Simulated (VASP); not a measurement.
SnS2: single point with PBE+D3(BJ)

SnS2, a slab with vacuum:

```
S Sn
1.0
     3.66465    0.00000    0.00000
    -1.83232    3.17368    0.00000
     0.00000    0.00000   20.26827
S Sn
2 1
Direct
  0.00000 0.00000 0.19735
  0.66667 0.33333 0.34380
  0.33333 0.66667 0.27058
```

The cell isn't the ideal one: the clean substrate in the cell of the map.

```
Program             : VASP 6.6.1
Task                : single point
Functional          : PBE
Dispersion          : D3(BJ)
Potentials or basis : VASP PAW PBE potentials, release 64 (S, Sn_d)
Cutoff              : 520 eV
k mesh              : 9 × 9 × 1
Occupations         : gaussian, width 0.05 eV
Spin                : no spin polarisation
```

```
Largest force                          : 0.008 eV/Å
Band gap on the k mesh                 : 1.63 eV, indirect (least direct gap 1.88 eV)
Dispersion energy per atom             : -0.232 eV
Ionisation potential of the upper face : 6.75 eV
```

Forces on the atoms (eV/Å):
```
S    0.000  0.000  0.008
S    0.000  0.000 -0.008
Sn   0.000  0.000  0.000
```

Levels at points of the mesh, in eV from the valence-band top:
```tsv
k point	band 9	band 10	band 11	band 12	band 13	band 14	band 15	band 16	band 17	band 18
(0.00, 0.00, 0.00)	-0.87	-0.46	-0.46	-0.09	-0.09	2.45	3.87	5.48	5.48	6.36
```

Run time: 92 s on 1 thread of Intel(R) Xeon(R) Platinum 8488C (Sapphire Rapids), on a shared host, peak memory 0.35 GiB.

Caveat: spin-orbit coupling is left out, which moves the levels of the heavy elements.
